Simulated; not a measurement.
**MgZn2O3: further runs on the relaxed cell**

An exercise on one series of results from a longer session: the logs are not shown, and one member is left open.

Computed with an electronic-structure code (DFT PBE, scalar-relativistic, plane waves, PAW, unless a step's input says otherwise).

## The system as given

The structure is trigonal, space group P-3m1 (No. 164). Conventional cell: a = 3.048 Å, b = 3.048 Å, c = 7.438 Å, α = 90.00°, β = 90.00°, γ = 120.00°. Around Mg (site symmetry -3m) lie 6 O at 2.13 Å. Zn (site symmetry 3m) is surrounded by 6 O at 2.16 to 2.17 Å. O (site symmetry 3m) is surrounded by 3 Mg at 2.13 Å and 3 Zn at 2.17 Å. O (site symmetry -3m) is surrounded by 6 Zn at 2.16 Å.

As a file:

```cif
data_structure
_symmetry_space_group_name_H-M 'P-3m1'
_symmetry_Int_Tables_number 164
_cell_length_a 3.0479
_cell_length_b 3.0479
_cell_length_c 7.4380
_cell_angle_alpha 90.000
_cell_angle_beta 90.000
_cell_angle_gamma 120.000
_cell_volume 59.84
loop_
_atom_site_label
_atom_site_type_symbol
_atom_site_symmetry_multiplicity
_atom_site_Wyckoff_symbol
_atom_site_fract_x
_atom_site_fract_y
_atom_site_fract_z
_atom_site_occupancy
Mg1 Mg 1 a 0.00000 0.00000 0.00000 1
Zn1 Zn 2 d 0.33333 0.66667 0.66864 1
O1 O 2 d 0.33333 0.66667 0.16055 1
O2 O 1 b 0.00000 0.00000 0.50000 1
```

It goes back to an entry of the Materials Project, which need not be the stable form.

It is the result of an earlier relaxation at this level (volume 9.97 Å³/atom; gap on the mesh: 1.74 eV).

Set-up of the first run:

File input.yaml:

```yaml
crystal:
  lattice:
    - [3.0171203276, 0.0, 0.0]
    - [-1.5085601638, 2.6129028499, 0.0]
    - [0.0, 0.0, 7.3628882372]
  atoms:
    - { symbol: Mg, position: [0.0, 0.0, 0.0] }
    - { symbol: Zn, position: [0.3333333333, 0.6666666667, 0.6686375892] }
    - { symbol: Zn, position: [0.6666666667, 0.3333333333, 0.3313624108] }
    - { symbol: O, position: [0.3333333333, 0.6666666667, 0.1605454556] }
    - { symbol: O, position: [0.6666666667, 0.3333333333, 0.8394545444] }
    - { symbol: O, position: [0.0, 0.0, 0.5] }
basis:
  ecutwfc: 420
kpoints:
  mp_grid: { grid: [12, 12, 4] }
hamiltonian:
  xc: pbe
scf:
  occupations: { method: gaussian, width: 0.02 }
output:
  forces: true
  stress: true
  eigenvalues: true
relax:
  adjacent_minimum: "off"
  f_tol: 0.01
  max_steps: 30
  cell: { stress_tol: 0.1, fix: [volume] }
```

Steps of the session up to this table: The cell scaled to 0.97 of its volume; Point at V/V0 = 1.03; Point at V/V0 = 0.94; Point at V/V0 = 1.06; Volume × 0.91; Point at V/V0 = 1.10; The cell scaled to 0.88 of its volume.

One of the session's tables, all rows but one given; the rest of the session is left out.

It belongs to the step «Energy against volume». 

```
volume (Å³/atom)  energy above the lowest point (meV/atom)  pressure (GPa)  gap on the mesh (eV)
           8.777                                      89.8           26.97                  2.48
           9.076                                         ?               ?                     ?
           9.375                                      20.0           11.30                  2.09
           9.674                                       4.7            5.20                  1.91
           9.973                                       0.0            0.00                  1.74
          10.273                                       4.2           -4.42                  1.59
          10.572                                      16.1           -8.18                  1.44
          10.971                                      41.8          -12.34                  1.26
```

**Question.** Estimate the row for volume (Å³/atom) = 9.076.

Worked estimate for «energy above the lowest point (meV/atom)». A straight line through the neighbours (8.777, 89.8) and (9.375, 20.0) gives 89.8 + (20.0 − 89.8) × (9.076 − 8.777) / (9.375 − 8.777) = 54.9; a parabola fitted to 3 rows on both sides gives 48.4.

As computed: energy above the lowest point (meV/atom): 47.6; pressure (GPa): 18.49; gap on the mesh (eV): 2.28. In «energy above the lowest point (meV/atom)» the line misses by +7.3 and the parabola by +0.8.

Wall time of the runs with 6 atoms in the input, where recorded: PBE cell relaxation, 12 s on 4 threads of Arm Neoverse V2; PBE fixed-volume relaxation (7 runs), 19 to 25 s each on one thread (processor not recorded). This isn't a like-for-like benchmark. Some hosts were shared, and the program was a development build.
